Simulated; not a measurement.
Zr₂N₂S (started from an entry of an open crystallographic database), relaxed with r2SCAN. The symmetry is P-3m1 (No. 164, trigonal); conventional cell a = 3.618 Å, c = 6.439 Å, 14.60 Å³ an atom. Around Zr lie 4 N at 2.14–2.18 Å and 3 S at 2.83 Å; around S lie 6 Zr at 2.83 Å; around N lie 4 Zr at 2.14–2.18 Å.

The questions ask for values computed with an electronic-structure code on this geometry. The values are computed, spin-unpolarised, and not measurements.

Given (12×12×4 mesh): PBE gives an indirect gap of 0.60 eV, from Γ to K; the least direct gap is 1.63 eV at K.

(1) What does LDA give for the gap (12×12×4 mesh)?

(2) What does r2SCAN give for the gap (12×12×4 mesh)?

(3) How strongly does the crystal screen a field with clamped ions (r2SCAN)?

(4) Relaxed again with PBEsol, is the cell stable at the zone centre, and where do its optical modes lie?

## Answers

(1) With LDA the valence top lies at Γ and the conduction bottom at K, 0.52 eV higher; the smallest vertical gap, at K, is 1.55 eV. The gap differs by -0.08 eV from PBE's.

(2) With r2SCAN the valence top lies at Γ and the conduction bottom at K, 0.89 eV higher; the smallest vertical gap, at K, is 1.96 eV. The gap differs by +0.29 eV from PBE's.

(3) The electronic dielectric tensor ε∞ is 8.63 along x and y, 8.45 along z. Born charges, averaged over directions: Zr +5.14, S -2.73, N -3.78 e.

(4) The zone-centre optical frequencies run from 162 to 592 cm⁻¹, none imaginary (the rest of the zone wasn't tested). With the long-range field the highest mode reaches 682 cm⁻¹. By the program's warning the force constants, and with them frequencies and ε⁰, aren't converged on this mesh.

Set aside, since their points miss a band edge that the other levels read or their mesh is too coarse: HSE06, DDH-PBE0, PBE0, r2SCAN0.

Run times: 8 timed runs behind this needed 4.2 s to 2.5 min of wall time each (median 26 s), on 2 threads of AMD EPYC 7R13 (Zen 3). For example: PBE band structure (5 atoms), 4.2 s; LDA single point (5 atoms), 5.6 s; r2SCAN single point (5 atoms), 6 s; r2SCAN relaxation (5 atoms), 27 s; PBEsol relaxation (5 atoms), 36 s; PBEsol phonon run, 96 s. This isn't a like-for-like benchmark. The hosts were shared with other jobs. The program was a development build.
